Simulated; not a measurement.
**From the elastic tensor of Al at 15 GPa (stress–strain coefficients) to moduli and sound speeds**

Method: DFT PBE+D3(BJ), scalar-relativistic, plane waves, PAW. Settings: 420 eV plane-wave cutoff, Γ-centred 18×18×10 mesh, Fermi-Dirac smearing of 0.15 eV. No spin polarisation.

Symmetry: P6_3/mmc, No. 194, hexagonal system. The conventional cell has a = 2.696 Å, b = 2.696 Å, c = 4.420 Å, α = 90.00°, β = 90.00°, γ = 120.00°. Around Al (site symmetry -6m2) lie 12 Al at 2.70 Å.

In a metal, frequencies and elastic constants depend on the k mesh and the smearing, soft modes and shear constants most. Other phases may be more stable at this pressure.

Relaxed-ion constants (GPa, on the Cartesian axes of the calculation):
```
217.4 111.4 103.1   0.0   0.0   0.0
111.4 217.4 103.1   0.0   0.0   0.0
103.2 103.2 217.0   0.0   0.0   0.0
  0.0   0.0   0.0  27.8   0.0   0.0
  0.0   0.0   0.0   0.0  27.8   0.0
  0.0   0.0   0.0   0.0   0.0  53.0
```

Density 3.220 g/cm³; 2 atoms in 27.83 Å³.

The values that follow are for a polycrystal of randomly turned grains, by Hill's mean where one number stands.

With S = C⁻¹: B_V = (C11+C22+C33+2(C12+C13+C23))/9, G_V = (C11+C22+C33−C12−C13−C23+3(C44+C55+C66))/15, 1/B_R = S11+S22+S33+2(S12+S13+S23), 15/G_R = 4(S11+S22+S33−S12−S13−S23)+3(S44+S55+S66); Hill is their mean. Then v_l = √((B+4G/3)/ρ), v_t = √(G/ρ), v_m = [(2/v_t³+1/v_l³)/3]^(−1/3) and Θ = (ħ/k_B)·v_m·(6π²n/V)^(1/3) for n atoms in the volume V; E = 9BG/(3B+G), ν = (3B−2G)/(2(3B+G)) and A^U = 5G_V/G_R + B_V/B_R − 6.

```
Bulk modulus, Voigt / Reuss / Hill          : 143.0 / 143.0 / 143.0 GPa
Shear modulus, Voigt / Reuss / Hill         : 44.0 / 39.4 / 41.7 GPa
Young's modulus                             : 114 GPa
Poisson ratio                               : 0.367
Pugh ratio B/G                              : 3.43
Universal anisotropy index                  : 0.58
Longitudinal and transverse sound speeds    : 7853 and 3598 m/s
Debye temperature from the mean sound speed : 502 K
```

This form isn't the element's structure at ambient conditions.

Cost: 1 run of about 3.4 core-minutes, on Intel Xeon Platinum 8488C (Sapphire Rapids) (shared hosts).

Compression is almost isotropic in this hcp aluminium, with C11 and C33 at 217.4 and 217.0 GPa, as expected for close packing with a near-ideal axial ratio. The anisotropy lies in shear: sliding basal planes over one another (C44, 27.8 GPa) meets about half the resistance of shear within them (C66, 53.0 GPa). Since fcc aluminium is nearly isotropic elastically, nearest-neighbour packing alone probably doesn't explain this contrast; stacking-dependent band energy is a likely contributor.

C13 exceeds C44 by far more than the applied pressure would produce with central pair forces. This reflects metallic cohesion, in which the nearly free electron gas strongly resists a change of volume but much less a change of shape. The high Pugh and Poisson ratios express the same imbalance and don't by themselves establish ductility, which depends on dislocations and available slip systems.

The constants satisfy the elastic stability conditions for homogeneous strain, but fcc remains the known stable phase at this pressure, so the hcp form is best read as metastable at most, with stability against finite-wavelength phonons still untested.
